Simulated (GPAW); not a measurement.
# Ti3Si (Fm-3m) in GPAW: further runs

One crystal, Ti3Si, is run at these levels: PBEsol, LDA; tasks: single point, equation of state.

All numbers are computed with GPAW 26.7.0; they aren't measurements. Logs are shortened: lines on timing, memory, paths and dates and some standing lists are left out, and cuts for length are marked. The log counts tension as positive stress, the text compression.

**1. The crystal as given**

Symmetry: Fm-3m, No. 225, cubic system. The conventional cell has a = 6.289 Å, b = 6.289 Å, c = 6.289 Å, α = 90.00°, β = 90.00°, γ = 90.00°. Ti (site symmetry m-3m) has 8 Ti at 2.72 Å as nearest neighbours. Ti (site symmetry -43m) has 4 Ti at 2.72 Å and 4 Si at 2.72 Å as nearest neighbours. Si (site symmetry m-3m) is surrounded by 8 Ti at 2.72 Å.

The cell comes from a database or a generator and needn't be the stable form of this composition.

**2. Single point, PBEsol, 14.92 Å³/atom**

File run.py:

```python
from ase import Atoms
from ase.dft.bandgap import bandgap
from ase.io import write
from ase.units import GPa
from gpaw import GPAW, PW, setup_paths

setup_paths.insert(0, '.')

atoms = Atoms(['Ti', 'Ti', 'Ti', 'Si'],
              cell=[[0.0, 3.144356, 3.01858176],
                    [3.144356, 0.0, 3.01858176],
                    [3.144356, 3.144356, 0.0]],
              scaled_positions=[[0.0, 0.0, 0.0],
                                [0.25, 0.25, 0.25],
                                [0.75, 0.75, 0.75],
                                [0.5, 0.5, 0.5]],
              pbc=True)

calc = GPAW(mode=PW(600),
            xc='PBEsol',
            kpts={'size': (7, 7, 7), 'gamma': True},
            occupations={'name': 'fermi-dirac', 'width': 0.05},
            nbands=38,
            convergence={'density': 1e-05, 'energy': 1e-05},
            maxiter=150,
            txt='gpaw.txt')
atoms.calc = calc
energy = atoms.get_potential_energy()
forces = atoms.get_forces()
stress = atoms.get_stress()
calc.write('gs.gpw')
write('result.traj', atoms)
print(f'Energy: {energy:.6f} eV')
print('Forces (eV/A):')
print(forces.round(4))
print('Stress (GPa):', (stress / GPa).round(3))
print('Fermi level:', round(calc.get_fermi_level(), 4), 'eV')
print(f'Gap: {bandgap(calc)[0]:.4f} eV, direct: {bandgap(calc, direct=True)[0]:.4f} eV')
```

Potentials or basis: PAW data sets generated in the run's folder for this functional, pw.

Started as:

```console
$ gpaw-setup -f PBEsol Si Ti
$ OMP_NUM_THREADS=1 python run.py
```

gpaw.txt:

```text
__  _  _
 | _ |_)|_||  |
 |__||  | ||/\| - 26.7.0

Input parameters:
  mode=PW(ecut=600.0),
  convergence={'density': 1e-05, 'energy': 1e-05},
  kpts=MonkhorstPack(size=(7, 7, 7), gamma=True),
  maxiter=150,
  nbands=38,
  occupations=Occupations(name='fermi-dirac', width=0.05),
  xc=XC(name='PBEsol')

Diagonalizing LCAO Hamiltonian
Converting LCAO to pw mode

                     Ti

                Si

            Ti

       Ti

Atoms  # Å, Bohr magnetons
|   | symbol |        x |        y |        z |    initial magnetic moments |
|---|--------|----------|----------|----------|-----------------------------|
| 0 |     Ti | 0.000000 | 0.000000 | 0.000000 | ( 0.0000,  0.0000,  0.0000) |
| 1 |     Ti | 1.572178 | 1.572178 | 1.509291 | ( 0.0000,  0.0000,  0.0000) |
| 2 |     Ti | 4.716534 | 4.716534 | 4.527873 | ( 0.0000,  0.0000,  0.0000) |
| 3 |     Si | 3.144356 | 3.144356 | 3.018582 | ( 0.0000,  0.0000,  0.0000) |

Unit cell  # Å
| periodic |        x |        y |        z |  lengths |    angles |
|----------|----------|----------|----------|----------|-----------|
|      yes | 0.000000 | 3.144356 | 3.018582 | 4.358762 | 59.329651 |
|      yes | 3.144356 | 0.000000 | 3.018582 | 4.358762 | 59.329651 |
|      yes | 3.144356 | 3.144356 | 0.000000 | 4.446791 | 61.340698 |

Number of symmetries: 16
Symmetry operations  # r_c * U_cc + t_c -> r_c
|    | kind |            matrix            |
|----|------|------------------------------|
|  0 |  σ   |  1, 0, 0,  1, 0,-1,  1,-1, 0 |
|  1 |  E   |  1, 0, 0,  0, 1, 0,  0, 0, 1 |
|  2 |  C4  |  1, 0,-1,  1, 0, 0,  1,-1, 0 |
|  3 |  σ   |  1, 0,-1,  0, 1,-1,  0, 0,-1 |
|  4 |  σ   |  0, 1, 0,  1, 0, 0,  0, 0, 1 |
|  5 |  C4  |  0, 1, 0,  0, 1,-1, -1, 1, 0 |
|  6 |  C2  |  0, 1,-1,  1, 0,-1,  0, 0,-1 |
|  7 |  σ   |  0, 1,-1,  0, 1, 0, -1, 1, 0 |
|  8 |  C2  |  0,-1, 1,  0,-1, 0,  1,-1, 0 |
|  9 |  σ   |  0,-1, 1, -1, 0, 1,  0, 0, 1 |
| 10 |  S4  |  0,-1, 0,  0,-1, 1,  1,-1, 0 |
| 11 |  C2  |  0,-1, 0, -1, 0, 0,  0, 0,-1 |
| 12 |  C2  | -1, 0, 1,  0,-1, 1,  0, 0, 1 |
| 13 |  S4  | -1, 0, 1, -1, 0, 0, -1, 1, 0 |
| 14 |  i   | -1, 0, 0,  0,-1, 0,  0, 0,-1 |
| 15 |  C2  | -1, 0, 0, -1, 0, 1, -1, 1, 0 |

BZ-sampling:
  Number of BZ points: 343
  Number of IBZ points: 40

  Monkhorst-Pack size: [7, 7, 7]
  Monkhorst-Pack shift: [0, 0, 0]

K-points  # in reciprocal-cell coordinates
|     |                                coordinates |     weight |
|-----|--------------------------------------------|------------|
|   0 | (  0.00000000,   0.00000000,   0.00000000) | 0.00291545 |
|   1 | (  0.14285714,   0.00000000,   0.14285714) | 0.01166181 |
|   2 | (  0.14285714,   0.14285714,   0.00000000) | 0.00583090 |
|   3 | (  0.14285714,   0.14285714,   0.14285714) | 0.02332362 |
|   4 | (  0.14285714,   0.14285714,   0.28571429) | 0.01166181 |
|   5 | (  0.28571429,  -0.14285714,  -0.42857143) | 0.02332362 |
|   6 | (  0.28571429,   0.00000000,   0.28571429) | 0.01166181 |
|   7 | (  0.28571429,   0.14285714,   0.14285714) | 0.02332362 |
|   8 | (  0.28571429,   0.14285714,   0.28571429) | 0.04664723 |
|   9 | (  0.28571429,   0.14285714,   0.42857143) | 0.02332362 |
| ... |                                            |            |
|  39 | (  0.42857143,   0.42857143,   0.42857143) | 0.02332362 |

Plane wave coefficients: 2010
Cutoff: 600.0 eV

Spin-components: 1 (collinear spins)
Bands:           38
Projectors:      23
Spin-degeneracy: 2
Datatype:        complex128

Parallelization:
  kpt:    1
  domain: 1
  band:   1

Density:
  Valence electrons: 40.0
  Components: 1
  Grid points: [27 27 27]
  Charge: 0.0  # |e|

Potential:
  Grid points: [27 27 27]

species:
  Ti:
    name:    Titanium
    Z:       22.0
    valence: 12
    core:    10
    charge:  0.0  # [|e|]
    compensation charges:
      type: gauss
      rc: 0.38  # [Å]
      lmax: 2
    cutoffs:
      filter: 2.23  # [Å]
      core: 1.02  # [Å]
    projectors
    | kind |    occ | energy [eV] | rcut [Å] |
    |------|--------|-------------|----------|
    |   3s |  2.000 |     -62.441 |    1.270 |
    |   4s |  2.000 |      -4.477 |    1.270 |
    |   3p |  6.000 |     -38.776 |    1.058 |
    |   4p |  0.000 |      -1.449 |    1.058 |
    |   3d |  2.000 |      -4.275 |    1.058 |
    |    d |        |      22.937 |    1.058 |

    Using partial waves for Ti as LCAO basis

  Si:
    name:    Silicon
    Z:       14.0
    valence: 4
    core:    10
    charge:  0.0  # [|e|]
    compensation charges:
      type: gauss
      rc: 0.33  # [Å]
      lmax: 2
    cutoffs:
      filter: 1.86  # [Å]
      core: 2.06  # [Å]
    projectors
    | kind |    occ | energy [eV] | rcut [Å] |
    |------|--------|-------------|----------|
    |   3s |  2.000 |     -10.768 |    1.058 |
    |   3p |  2.000 |      -4.057 |    1.058 |
    |    s |        |      16.444 |    1.058 |
    |    p |        |      23.155 |    1.058 |
    |    d |        |       0.000 |    1.058 |

    Using partial waves for Si as LCAO basis

Reference energy: -77464.939653  # eV

eigensolver:
  PPCG
  Converge bands: occupied
  niter=2

density mixing:
  MSR1-Mixer
  Pratt-step length: 0.05
  Maximum mixing coefficient: 0.75
  Old densities: 10
  SVD Regularization: 0.005
  Good broyden scale: 1.0
  Trust region scale: 1.0
  Backstep threshold: 4.0
  History deletion threshold: 6.0
  Fourier metric: weight=20.0, sigma=0.015

occupation numbers:
  Fermi-Dirac:
    width: 0.0500  # eV

poisson solver:
  ecut: 4800.0  # eV

xc functional:
  name: PBEsol with 2 nearest neighbor stencil

convergence criteria:
- Maximum integral of absolute [dens]ity change: 1e-05 electrons / valence electron
- Maximum [total energy] change in last 3 cyles: 1e-05 eV / valence electron
- Maximum integral of absolute [eigenst]ate change: 4e-08 eV^2 / valence electron
maximum number of iterations: 150

SCF iterations
|iter     | |      energy | eigst |  dens |
|---------|-|-------------|-------|-------|
|iter:   1| |  -29.032133 | +0.14 |       |
|iter:   2| |  -28.994910 | -2.33 | -1.31 |
|iter:   3| |  -28.902670 | -1.28 | -1.33 |
|iter:   4| |  -28.797308 | -1.93 | -1.42 |
|iter:   5| |  -28.670440 | -1.83 | -1.68 |
|iter:   6| |  -28.673577 | -2.96 | -1.95 |
|iter:   7| |  -28.676228 | -3.46 | -2.48 |
|iter:   8| |  -28.676175 | -5.20 | -3.37 |
|iter:   9| |  -28.676183c| -6.77 | -3.95 |
|iter:  10| |  -28.676182c| -7.80c| -4.86 |
|iter:  11| |  -28.676182c| -8.45c| -5.52c|

Converged in 11 steps
Energy contributions relative to reference atoms: (reference = -77464.939653)

Energy contributions:
  Kinetic:          26.734335
  Coulomb:         -21.221888
  Zero:             -0.075774
  External:          0.000000
  Xc:              -34.081226
  Entropy:          -0.063258
  Spinorbit:         0.000000
  ----------------------------
  Free energy:     -28.707811
  Extrapolated:    -28.676182

dipole moment: (-19.992917, -19.992917, -19.193200)  # |e|*Ang

Fermi level: 9.631
Eigenvalues  # (at kpt = [0.000, 0.000, 0.000])
| band index |      eig [eV] | occ [0-2] |
|------------|---------------|-----------|
|          0 |       -46.557 |     2.000 |
|        ... |               |           |
|         12 |         0.102 |     2.000 |
|         13 |         6.782 |     2.000 |
|         14 |         6.782 |     2.000 |
|         15 |         6.869 |     2.000 |
|         16 |         7.419 |     2.000 |
|         17 |         7.559 |     2.000 |
[... 8 lines left out ...]
|         26 |        12.998 |     0.000 |
|         27 |        13.041 |     0.000 |
|        ... |               |           |
|         37 |        21.074 |     0.000 |

No gap
No difference between direct/indirect transitions

Forces  # eV/Ang
|        x |        y |        z |
|----------|----------|----------|
| -0.00000 | -0.00000 | -0.00000 |  # Ti   0
|  0.00000 |  0.00000 |  0.00000 |  # Ti   1
| -0.00000 | -0.00000 |  0.00000 |  # Ti   2
|  0.00000 |  0.00000 |  0.00000 |  # Si   3

Stress tensor  # eV/Ang^3
|         x |         y |         z |
|-----------|-----------|-----------|
| -0.002445 | -0.000000 |  0.000000 |
| -0.000000 | -0.002445 | -0.000000 |
|  0.000000 | -0.000000 | -0.003389 |

# Writing to gs.gpw (mode='')
```

Wall time 67 s (1 thread of Arm Neoverse V2, shared host); peak memory 0.24 GiB.

What came out:

```yaml
Free_energy: -28.7078 eV
Pressure: 0.4 GPa
Band_gap_on_the_k_mesh: none (metal or under the smearing width)
```

Caveat: the density grid can change from cell to cell, which puts small steps into energies and stress.

**3. Single point, PBEsol, 15.23 Å³/atom**

Changes to run.py since step 2:

```diff
@@ -9,4 +9,4 @@
 atoms = Atoms(['Ti', 'Ti', 'Ti', 'Si'],
-              cell=[[0.0, 3.144356, 3.01858176],
-                    [3.144356, 0.0, 3.01858176],
+              cell=[[0.0, 3.144356, 3.08146888],
+                    [3.144356, 0.0, 3.08146888],
                     [3.144356, 3.144356, 0.0]],
```

Potentials or basis: PAW data sets generated in the run's folder for this functional, pw.

Started as:

```console
$ gpaw-setup -f PBEsol Si Ti
$ OMP_NUM_THREADS=1 python run.py
```

Wall time 67 s (1 thread of Arm Neoverse V2, shared host); peak memory 0.24 GiB.

Results (log left out):

| Property | Result |
| --- | --- |
| Free energy | -28.7060 eV |
| Pressure | -2.5 GPa |
| Band gap on the k mesh | none (metal or under the smearing width) |

Caveat: the density grid can change from cell to cell, which puts small steps into energies and stress.

**4. Equation of state, LDA**

File run.py:

```python
from ase import Atoms
from ase.eos import EquationOfState
from ase.io import Trajectory
from ase.units import GPa
from gpaw import GPAW, PW

atoms = Atoms(['Ti', 'Ti', 'Ti', 'Si'],
              cell=[[0.0, 3.144356, 3.144356],
                    [3.144356, 0.0, 3.144356],
                    [3.144356, 3.144356, 0.0]],
              scaled_positions=[[0.0, 0.0, 0.0],
                                [0.25, 0.25, 0.25],
                                [0.75, 0.75, 0.75],
                                [0.5, 0.5, 0.5]],
              pbc=True)

traj = Trajectory('eos.traj', 'w')
volumes, energies = [], []
for x in [0.94, 0.96, 0.98, 1.0, 1.02, 1.04, 1.06]:
    a = atoms.copy()
    a.set_cell(atoms.cell * x**(1 / 3), scale_atoms=True)
    calc = GPAW(mode=PW(600),
                xc='LDA',
                kpts={'size': (7, 7, 7), 'gamma': True},
                occupations={'name': 'fermi-dirac', 'width': 0.05},
                nbands=38,
                convergence={'density': 1e-05, 'energy': 1e-05},
                maxiter=150,
                txt=f'eos-{x:.2f}.txt')
    a.calc = calc
    energies.append(a.get_potential_energy(force_consistent=True))
    volumes.append(a.get_volume())
    p = -a.get_stress()[:3].mean() / GPa
    calc.write(f'eos-{x:.2f}.gpw')
    traj.write(a)
    print(f'{x:.2f} {volumes[-1]:10.4f} A^3 {energies[-1]:14.6f} eV {p:9.3f} GPa', flush=True)

v0, e0, B = EquationOfState(volumes, energies, eos='birchmurnaghan').fit()
print(f'V0 = {v0:.4f} A^3, E0 = {e0:.6f} eV, B0 = {B / GPa:.2f} GPa')
```

Potentials or basis: the program's PAW data sets (release 1.2.1) made for this functional, pw.

Started as:

```console
$ OMP_NUM_THREADS=1 python run.py
```

Wall time 3.7 min (1 thread of Arm Neoverse V2, shared host); peak memory 0.3 GiB.

Results (log left out):

```yaml
Equilibrium_volume: "14.58 Å³/atom (rough: see the caveat)"
Bulk_modulus: 150 GPa (rough)
```

Energy against volume, from the lowest point:
| volume (Å³/atom) | energy (meV/atom) |
| --- | --- |
| 14.611 | 0.00 |
| 14.922 | 3.62 |
| 15.233 | 12.69 |
| 15.544 | 26.85 |
| 15.855 | 45.39 |
| 16.166 | 68.14 |
| 16.477 | 94.37 |

Caveat: the minimum lies near or beyond the end of the volumes run.
